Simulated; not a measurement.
**Troubleshooting: Cr2O3**

We look at Cr2O3: an experimental structure (space group R-3c), with 10 atoms per cell. Sizeable forces remain on the atoms, so the positions aren't those of the computed minimum. The computed pressure is over 10 GPa in size, so the cell is far from the computed equilibrium volume (the chosen U may not suit it). Source: COD entry 9016609; the sample's temperature and pressure aren't taken into account, and it need not be the stable phase.

Computed with DFT, PBE+U, PAW, plane waves, scalar-relativistic.

```yaml
crystal:
  lattice:
    - [2.47549962, 1.42923037, 4.52187]
    - [-2.47549962, 1.42923037, 4.52187]
    - [0.0, -2.85846074, 4.52187]
  atoms:
    - { symbol: Cr, position: [0.34766, 0.34766, 0.34766], spin: 3.0 }
    - { symbol: Cr, position: [0.15234, 0.15234, 0.15234], spin: 3.0 }
    - { symbol: Cr, position: [0.65234, 0.65234, 0.65234], spin: 3.0 }
    - { symbol: Cr, position: [0.84766, 0.84766, 0.84766], spin: 3.0 }
    - { symbol: O, position: [0.5551, 0.9449, 0.25] }
    - { symbol: O, position: [0.25, 0.5551, 0.9449] }
    - { symbol: O, position: [0.9449, 0.25, 0.5551] }
    - { symbol: O, position: [0.4449, 0.0551, 0.75] }
    - { symbol: O, position: [0.75, 0.4449, 0.0551] }
    - { symbol: O, position: [0.0551, 0.75, 0.4449] }
magnetization:
  spin_polarized: true
hamiltonian:
  xc: pbe
  pseudopotentials: { kind: paw }
  hubbard: { sites: [{ species: Cr, l: d, u_eff: 4.0 }] }
basis:
  ecutwfc: 420
kpoints:
  mp_grid: { grid: [4, 4, 4] }
scf:
  occupations: { method: fermi_dirac, width: 0.02 }
  lower_state_search: "off"
  max_iter: 5
output:
  forces: true
  stress: true
```

The starting density is a sum of atomic densities.

A static U favours moments and orbital order; the result depends on U and need not be the measured state. Only one magnetic start was run, with no search, so the state need not be the lowest.

The run was started with:
```sh
dft run input.yaml --threads 2 --pin off --max-ram 5120MiB --backend cpu --events-out ev --progress --plain --runs-dir out
```

It took 2.9 s on 2 threads of Intel(R) Xeon(R) Platinum 8488C (Sapphire Rapids), on a shared host, peak memory 0.52 GiB.

```
SCF iter   1: F=—  HF=-16905.453971 eV  |F-HF|=—  |Δ(HF+E_count)|=         —  Δρ=6.37e-2 (↑5.89e-2 ↓6.37e-2)  dr2=2.05e0  dr2_m=2.60e0  M=12.000 μB ∫|m|=13.728 μB  β_m=0.30  ethr=2.23e-3  ⟨swp⟩=1.0  Hψ=7012  notcnv=0
Mixer restart at iter 1: flushing history
preconditioner: auto → Resta (q_TF=auto, 2.709 Å⁻¹)  ε∞=7.5  [insulator: Δε(μ)=0.497 eV  Ē_g=11.510 eV  σ=0.020 eV  W_gap=1.00  n_scr=26 (ndim 8)  ℏωp=29.4 eV  f_vac=0.000  D(μ)=0.00/eV (n_scr^D=0)  ε∞_Penn≈7.5]
spin=Collinear: Resta preconditioning applied to the charge; magnetization (m = ρ↑ − ρ↓) channel mixes plain (no charge-response kernel on spin).
spin-set hold released at iteration 1 (the charge has settled, or the pull on large starting moments outlasts its swing): the magnetisation degrees of freedom join the quasi-Newton model from the next iteration; the mixer history was flushed
SCF iter   2: F=—  HF=-16907.801893 eV  |F-HF|=—  |Δ(HF+E_count)|=    2.35e0  Δρ=4.56e-2 (↑4.56e-2 ↓4.38e-2)  dr2=9.97e-1  dr2_m=1.35e0  M=12.000 μB ∫|m|=13.651 μB  β_m=0.65  ethr=2.23e-3  ⟨swp⟩=2.0  Hψ=2080  notcnv=0
SCF iter   3: F=—  HF=-16911.047126 eV  |F-HF|=—  |Δ(HF+E_count)|=    3.25e0  Δρ=1.81e-2 (↑1.81e-2 ↓2.96e-3)  dr2=3.88e-1  dr2_m=6.32e-2  M=12.000 μB ∫|m|=13.023 μB  β_m=0.61  ethr=1.08e-3  ⟨swp⟩=1.0  Hψ=4836  notcnv=0
SCF iter   4: F=—  HF=-16910.997336 eV  |F-HF|=—  |Δ(HF+E_count)|=   4.98e-2  Δρ=6.35e-3 (↑5.45e-3 ↓6.35e-3)  dr2=1.60e-2  dr2_m=2.33e-2  M=12.000 μB ∫|m|=12.988 μB  β_m=0.81  ethr=4.22e-4  ⟨swp⟩=1.0  Hψ=4529  notcnv=0
SCF iter   5: F=—  HF=-16911.016403 eV  |F-HF|=—  |Δ(HF+E_count)|=   1.91e-2  Δρ=1.68e-3 (↑1.68e-3 ↓1.37e-3)  dr2=1.80e-3  dr2_m=1.39e-3  M=12.000 μB ∫|m|=12.840 μB  β_m=0.83  ethr=1.74e-5  ⟨swp⟩=1.0  Hψ=4545  notcnv=0
did not converge after 5 iterations: onsite_residual = 3.88e-3 (threshold 1.00e-7), under the density mixer `msr1`, which `scf.mixing.algorithm: auto` chose by the deck's other keys (type `scf.mixing.algorithm: msr1` to keep it) [...]
```

Question: What is the cause, and what cures it?

Answer: The run is cut off after 5 iterations, too early to settle (residual 2.6e+00 eV at the start, 1.8e-03 eV at the end). The test that isn't met at the end is that of the on-site occupations (PAW one-centre and Hubbard) (residual 3.88e-3 eV). The setting at fault is “iteration limit 5”: with the default settings (MSR1 mixing, preconditioner Resta) the same cell converges in 10 iterations, ferromagnetic, site moments Cr1 2.48, Cr2 2.48, Cr3 2.48, Cr4 2.48 μB, total 12.00 μB per cell, a gap of 2.63 eV on the k-mesh. The iteration limit is simply too low. Changes that cure it: iteration limit raised to 200 (10 iterations).
